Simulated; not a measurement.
The calculation used DFT PBE, scalar-relativistic, plane waves, PAW. Settings: cutoff 420 eV, Γ-centred meshes spaced at most about 0.3 Å⁻¹ (2π included), Gaussian smearing. No spin polarisation.

Temperature and zero-point effects are left out.

Compare these two cells of CaHCl, each relaxed at this level.

1.

```yaml
crystal:
  lattice:
    - [2.30814, -6.87604, 0.00000]
    - [2.30814, 6.87604, 0.00000]
    - [0.00000, 0.00000, 3.77793]
  atoms:
    - { symbol: Ca, position: [0.61688, 0.38312, 0.25000] }
    - { symbol: Ca, position: [0.38312, 0.61688, 0.75000] }
    - { symbol: H, position: [0.45608, 0.54392, 0.25000] }
    - { symbol: H, position: [0.54392, 0.45608, 0.75000] }
    - { symbol: Cl, position: [0.17354, 0.82646, 0.75000] }
    - { symbol: Cl, position: [0.82646, 0.17354, 0.25000] }
```

2.

```yaml
crystal:
  lattice:
    - [3.74261, 0.00000, 0.00000]
    - [0.00000, 3.74261, 0.00000]
    - [0.00000, 0.00000, 7.74707]
  atoms:
    - { symbol: Ca, position: [0.00000, 0.50000, 0.82764] }
    - { symbol: Ca, position: [0.50000, 0.00000, 0.17236] }
    - { symbol: H, position: [0.50000, 0.50000, 0.00000] }
    - { symbol: H, position: [0.00000, 0.00000, 0.00000] }
    - { symbol: Cl, position: [0.50000, 0.00000, 0.67687] }
    - { symbol: Cl, position: [0.00000, 0.50000, 0.32313] }
```

Question: Which is lower in energy, and by how much?

Answer: Cell 2 is lower, by 133 meV/atom. Cell 1 has space group Cmcm (No. 63), 20.0 Å³/atom and a gap of 2.90 eV on its mesh; cell 2 has space group P4/nmm (No. 129), 18.1 Å³/atom and a gap of 3.91 eV. In cell 1, Ca is surrounded by 3 H at 2.14–2.21 Å, 1 Cl at 2.88 Å and 4 Cl at 3.08 Å; H is surrounded by 3 Ca at 2.14–2.21 Å, 2 H at 2.24 Å and 2 Cl at 2.92 Å; Cl is surrounded by 1 Ca at 2.88 Å, 2 H at 2.92 Å and 4 Ca at 3.08 Å. In cell 2, Ca has 4 H at 2.30 Å and 4 Cl at 2.89 Å; H is surrounded by 4 Ca at 2.30 Å, 4 H at 2.65 Å and 4 Cl at 3.13 Å; Cl is surrounded by 4 Ca at 2.89 Å and 4 H at 3.13 Å. Origin: cell 1, invented; cell 2, reached from a cell as deposited in COD, among other starts.

Weakly bound directions are ill-defined at this level, which has no dispersion term (P4/nmm), and this can change margins and order among such cells. Kohn–Sham gaps at this level usually fall short of measured ones. With hydrogen, zero-point motion can shift such differences by 10 meV/atom or more. Cells relaxed within their symmetry can be saddle points.
